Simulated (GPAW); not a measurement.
Input of a GPAW 26.7.0 run:

Contents of run.py:

```python
from ase.dft.bandgap import bandgap
from ase.io import read, write
from ase.units import GPa
from gpaw import GPAW, PW

atoms = read('POSCAR')

calc = GPAW(mode=PW(800),
            xc='MGGA_X_R2SCAN+MGGA_C_R2SCAN',
            kpts={'size': (10, 10, 10), 'gamma': True},
            occupations={'name': 'fermi-dirac', 'width': 0.05},
            nbands=11,
            convergence={'density': 1e-05, 'energy': 1e-05},
            maxiter=150,
            txt='gpaw.txt')
atoms.calc = calc
energy = atoms.get_potential_energy()
forces = atoms.get_forces()
stress = atoms.get_stress()
calc.write('gs.gpw')
write('result.traj', atoms)
print(f'Energy: {energy:.6f} eV')
print('Forces (eV/A):')
print(forces.round(4))
print('Stress (GPa):', (stress / GPa).round(3))
print('Fermi level:', round(calc.get_fermi_level(), 4), 'eV')
print(f'Gap: {bandgap(calc)[0]:.4f} eV, direct: {bandgap(calc, direct=True)[0]:.4f} eV')

path = atoms.cell.bandpath('GXWKGLUWLK,UX', npoints=60, eps=1e-4)
bs_calc = calc.fixed_density(kpts=path, symmetry='off', nbands=19,
                             convergence={'bands': 'CBM+6.0', 'eigenstates': 1e-6}, txt='bands.txt')
bs = bs_calc.band_structure()
bs.write('bs.json')
print(f'Gap on the path: {bandgap(bs_calc)[0]:.4f} eV')
```

Contents of POSCAR:

```
SiC
1.0
    0.0000000000      2.1790000000      2.1790000000
    2.1790000000      0.0000000000      2.1790000000
    2.1790000000      2.1790000000      0.0000000000
Si C
1 1
Direct
    0.0000000000      0.0000000000      0.0000000000
    0.7500000000      0.7500000000      0.7500000000
```

Potentials or basis: GPAW PAW data sets (gpaw-data 1.2.1), pw.

Launch:

```console
$ OMP_NUM_THREADS=1 python run.py
```

**Question.** What does it give for the band gap on the k mesh?

**Answer.** 1.74 eV, indirect (least direct gap 5.08 eV).

**Question.** Estimate the pressure.

**Answer.** 1.0 GPa.

Levels at the corners of the path, in eV from the valence-band top:
| point | band 2 | band 3 | band 4 | band 5 | band 6 |
| --- | --- | --- | --- | --- | --- |
| Γ | 0.00 | 0.00 | 0.00 | 6.90 | 7.87 |
| X | -8.05 | -3.34 | -3.34 | 1.74 | 4.82 |
| W | -7.23 | -5.18 | -4.81 | 5.74 | 10.17 |
| K | -7.50 | -5.72 | -2.72 | 3.56 | 8.42 |
| Γ | 0.00 | 0.00 | 0.00 | 6.90 | 7.87 |
| L | -8.82 | -1.11 | -1.11 | 6.01 | 7.76 |
| U | -7.50 | -5.72 | -2.72 | 3.56 | 8.42 |
| W | -7.23 | -5.18 | -4.81 | 5.74 | 10.17 |
| L | -8.82 | -1.11 | -1.11 | 6.01 | 7.76 |
| K | -7.50 | -5.72 | -2.72 | 3.56 | 8.42 |
| U | -7.50 | -5.72 | -2.72 | 3.56 | 8.42 |
| X | -8.05 | -3.34 | -3.34 | 1.74 | 4.82 |

Caveat: the PAW data sets were made with another functional, which shifts forces and pressure a little.

**The experiment to reproduce.**

“Insight into the structural, elastic and electronic properties of a new orthorhombic 6O-SiC polytype”, 2020, pmc:7200658 quotes, for a bulk crystal of SiC: band gap 2.4 eV (indirect).

Measured gap of SiC: 2.4 eV (indirect; quoted in “Insight into the structural, elastic and electronic properties of a new orthorhombic 6O-SiC polytype”, 2020, pmc:7200658). This calculation gives 1.74 eV (-0.66 eV). The value is that of r2SCAN, without temperature or zero-point motion.

Cost: the r2SCAN band structure behind this (2 atoms in its input) needed 38 s (wall time) on one thread of Intel Xeon 6975P-C (Granite Rapids). The host was shared, so the time is rough.
